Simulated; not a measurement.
Input and command of a calculation (plane waves; scalar-relativistic PAW potentials unless the input names others):

```yaml
crystal:
  lattice:
    - [-1.6957812866, 1.618449241, 1.618449241]
    - [1.618449241, -1.6957812866, 1.618449241]
    - [1.618449241, 1.618449241, -1.6957812866]
  atoms:
    - { symbol: Al, position: [0.0, 0.0, 0.0] }
basis:
  ecutwfc: 420
kpoints:
  mp_grid: { grid: [28, 28, 28] }
hamiltonian:
  xc: pbe
  hubbard: { sites: [{ species: Al, l: p, u_eff: 40.0 }] }
scf:
  occupations: { method: gaussian, width: 0.15 }
  max_iter: 100
output:
  forces: true
  eigenvalues: true
  stress: true
```

```bash
dft run input.yaml --threads 1 --pin off --max-ram 2560MiB --backend cpu --events-out ev --progress --plain --runs-dir out
```

Abridged log:
```
Basis set: ecut = 420 eV, 333 PW (Γ), exchange–correlation on 40×40×40 points (8 copies of the dense FFT grid, shifted against one another)
Bands: 6, of which v1, the nominal top of the filled ones, is band 2 counted from 1 (1 counted from 0)
Symmetry: 12 space group operations
k-points: 2045 of 21952
SCF iter   1: F=—  HF=-517.129500 eV  |F-HF|=—  |Δ(HF+E_count)|=         —  Δρ=1.39e-2  dr2=1.76e-2  ethr=6.02e-4  ⟨swp⟩=1.0  Hψ=135274  notcnv=0
SCF iter   2: F=—  HF=-518.331190 eV  |F-HF|=—  |Δ(HF+E_count)|=    1.20e0  Δρ=8.14e-3  dr2=7.53e-3  ethr=5.86e-4  ⟨swp⟩=3.3  Hψ=33406  notcnv=0  defer=20
SCF iter   3: F=—  HF=-519.118852 eV  |F-HF|=—  |Δ(HF+E_count)|=   7.88e-1  Δρ=1.14e-3  dr2=1.86e-4  ethr=2.51e-4  ⟨swp⟩=3.7  Hψ=46255  notcnv=0  defer=244
SCF iter   4: F=—  HF=-519.149560 eV  |F-HF|=—  |Δ(HF+E_count)|=   3.07e-2  Δρ=5.01e-4  dr2=3.32e-5  ethr=6.19e-6  ⟨swp⟩=2.9  Hψ=26292  notcnv=0  defer=246
SCF iter   5: F=—  HF=-519.149864 eV  |F-HF|=—  |Δ(HF+E_count)|=   3.04e-4  Δρ=3.29e-5  dr2=1.80e-7  ethr=1.11e-6  ⟨swp⟩=2.3  Hψ=16652  notcnv=0  defer=284
SCF iter   6: F=—  HF=-519.149874 eV  |F-HF|=—  |Δ(HF+E_count)|=   9.87e-6  Δρ=9.92e-6  dr2=1.49e-8  ethr=3.33e-9  ⟨swp⟩=8.4  Hψ=77123  notcnv=0
SCF iter   7: F=-519.149875 eV  HF=-519.149875 eV  |F-HF|=5.28e-10  |Δ(HF+E_count)|=   7.47e-7  Δρ=9.88e-7  dr2=1.42e-10  ethr=4.97e-10  ⟨swp⟩=5.1  Hψ=54542  notcnv=0
SCF 1 converged in 7 iterations: F = -519.149875 eV  dr2 = 1.42e-10
SCF converged after 7 iterations
Free energy (F): -519.149875 eV
Harris-Foulkes:  -519.149875 eV  (|F-HF|=5.28e-10)
Internal energy: -519.142992 eV  (E = F + TS)
E sigma→0 (E₀):  -519.146434 eV
Entropy (-TS):   -0.006883 eV (-6.883 meV/atom)
Fermi energy:    17.276798 eV
--- Forces (eV/Å), atoms counted from 1 ---
  atom   1  Al     0.00000000     0.00000000     0.00000000
--- Stress (GPa, compression-positive) ---
      134.474115       3.673560       3.673560
        3.673560     134.474115       3.673560
        3.673560       3.673560     134.474115
  P = ⅓ Tr σ = 134.4741 GPa (1344.741 kbar)
Occupation matrices written to <dir>
```

What should be changed?

The fault is an enormous or negative U (hamiltonian.hubbard: not typed → {"sites": [{"species": "Al", "l": "p", "u_eff": 40.0}]}, the first being the value of the sound run). Setting it back cures it. The run converged all the same, with an energy at zero smearing 18.2 eV/atom above the reference's (the Hamiltonian itself differs), pressure 134.47 GPa, largest force 0.000 eV/Å, no gap on the mesh, so convergence alone doesn't show that an input is right. A reference run from the same start on usual settings converged with pressure 0.58 GPa, largest force 0.000 eV/Å, no gap on the mesh.

Time: 30 s on 1 thread of Intel(R) Xeon(R) Platinum 8259CL CPU @ 2.50GHz (Skylake/Cascade Lake), with other jobs on the host, peak memory 0.62 GiB.